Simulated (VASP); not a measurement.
**SnP: single point with PBE**

The system is SnP.

```
CELL_PARAMETERS angstrom
-1.92034 1.92034 3.03504
1.92034 -1.92034 3.03504
1.92034 1.92034 -3.03504
ATOMIC_POSITIONS crystal
Sn 0.00061 0.00061 0.00000
P 0.57139 0.57139 0.00000
```

The cell comes from a database or a generator and needn't be the stable form of this composition.

* Program: VASP 6.6.1
* Task: single point
* Functional: PBE
* Potentials or basis: VASP PAW PBE potentials, release 64 (Sn_d, P)
* Cutoff: 520 eV
* k mesh: 7 × 7 × 7
* Occupations: fermi-dirac, width 0.04 eV
* Spin: no spin polarisation

```
Pressure               : 1.3 GPa
Largest force          : 0.122 eV/Å
Band gap on the k mesh : none (metal or under the smearing width)
```

Forces on the atoms (eV/Å):
```
Sn   0.000  0.000  0.122
P    0.000  0.000 -0.122
```

Stress tensor (GPa, compression positive):
```
1.55 0.00 0.00
0.00 1.55 0.00
0.00 0.00 0.91
```

Levels at points of the mesh, in eV from the Fermi level:
```csv
k point,band 7,band 8,band 9,band 10,band 11,band 12,band 13,band 14
"(0.00, 0.00, 0.00)",-1.92,-1.45,-1.45,-0.98,3.90,4.75,4.75,5.29
```

Run time: 31 s on 1 thread of AMD EPYC 7R13 Processor (Zen 3), with other jobs on the host, peak memory 0.15 GiB.
